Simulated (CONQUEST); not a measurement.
TlCl under changes of volume

One of the cells (28.179 Å³/atom); the others are scaled copies at fixed shape and fractional positions:

```
Tl Cl
1.0
     3.83400    0.00000    0.00000
     0.00000    3.83400    0.00000
     0.00000    0.00000    3.83400
Tl Cl
1 1
Direct
  0.00000 0.00000 0.00000
  0.50000 0.50000 0.50000
```

| Item | Value |
| --- | --- |
| Program | CONQUEST 1.3 |
| Functional | PBEsol |
| Potentials or basis | PseudoDojo NC PBEsol, DZP, grid of 36 × 36 × 36 points |
| k mesh | 7 × 7 × 7 |
| Occupations | fermi-dirac, width 0.05 eV |
| Spin | no spin polarisation |

```csv
volume (Å³/atom),energy over the lowest point (meV/atom),pressure (GPa),gap on the mesh (eV)
26.488,0.54,0.3,2.42
27.052,0.00,-0.2,2.44
27.615,?,?,?
28.179,7.55,-1.7,2.49
28.743,13.65,-1.7,2.51
29.306,20.51,-2.3,2.53
29.870,29.53,-2.9,2.55
```

Question: What does the run at 27.615 Å³/atom give?

Answer: Energy over the lowest point 2.48 meV/atom; pressure -1.1 GPa; gap on the mesh 2.47 eV.

Worked out: A Birch-Murnaghan fit of order 3 (a polynomial in V^(-2/3)) to the other rows has its minimum at 26.80 Å³/atom with B0 = V·E''(V) = 39 GPa (rough, since the energies scatter). It gives 2.72 meV/atom at 27.615 Å³/atom, against the run's 2.48, and -dE/dV = -1.0 GPa, against -1.1. A straight line through the other rows of the gap, of slope 1.1 eV per unit of ln V (its deformation potential), gives 2.47 eV, against the run's 2.47.

Energies are extrapolated to zero smearing.

Caveats: spin-orbit coupling is left out, which as a rule narrows the gap of such compounds by several tenths of an eV; an odd mesh through Γ misses points on the zone boundary, where band edges often lie; the basis of atomic orbitals isn't converged, which shifts pressures, moduli and gaps.

Cost: 7 timed runs behind this (PBEsol equation of state) took 20 to 21 s of wall time each (median 21 s), on one thread of Intel Xeon 6975P-C (Granite Rapids). Launch command: `OMP_NUM_THREADS=1 Conquest`. The hosts were shared with other jobs, which can slow a run.
